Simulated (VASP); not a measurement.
Wanted: the native input for a VASP 6.6.1 run.

```
Task                   : single point
Functional             : PBE
Potentials or basis    : VASP PAW PBE potentials, release 64 (Pb_d, Ti_sv, O)
Cutoff                 : 520 eV
k mesh                 : 7 × 7 × 7
Occupations            : gaussian, width 0.011 eV
Spin                   : no spin polarisation
Further INCAR settings : ALGO = Normal; EDIFF = 1e-06; NBANDS = 30
```

The structure of TiPbO3 lies in POSCAR:

```
TiPbO3
1.0
    3.9690490000      0.0000000000      0.0000000000
    0.0000000000      3.9690490000      0.0000000000
    0.0000000000      0.0000000000      3.9690490000
Pb Ti O
1 1 3
Direct
    0.0000000000      0.0000000000      0.0000000000
    0.5000000000      0.5000000000      0.5000000000
    0.0000000000      0.5000000000      0.5000000000
    0.5000000000      0.5000000000      0.0000000000
    0.5000000000      0.0000000000      0.5000000000
```

Measurements of this composition are mostly on another form, of space group No. 99.

These files were run (other wordings do the same):

INCAR

```
ALGO = Normal
EDIFF = 1E-6
ENCUT = 520
GGA = PE
ISIF = 2
ISMEAR = 0
LASPH = T
LCHARG = T
LELF = T
LREAL = F
LVHAR = T
LWAVE = F
NBANDS = 30
NELM = 80
PREC = Accurate
SIGMA = 0.011
```

KPOINTS

```
k-points
0
Gamma
  7 7 7
```

Potentials or basis: VASP PAW PBE potentials, release 64 (Pb_d, Ti_sv, O).

Run with:

```sh
$ cat potpaw_PBE.64/Pb_d/POTCAR potpaw_PBE.64/Ti_sv/POTCAR potpaw_PBE.64/O/POTCAR > POTCAR
$ mpirun -np 1 vasp_std > vasp.out
```

Results of the run:

```yaml
Pressure: -0.1 GPa
Band_gap_on_the_k_mesh: 1.83 eV, indirect (least direct gap 1.83 eV)
```

Caveat: spin-orbit coupling is left out, which as a rule narrows the gap of such compounds by several tenths of an eV; an odd mesh through Γ misses points on the zone boundary, where band edges often lie.

Run time: 50 s on 1 thread of Intel(R) Xeon(R) Platinum 8488C (Sapphire Rapids), with other jobs on the host, peak memory 0.19 GiB.
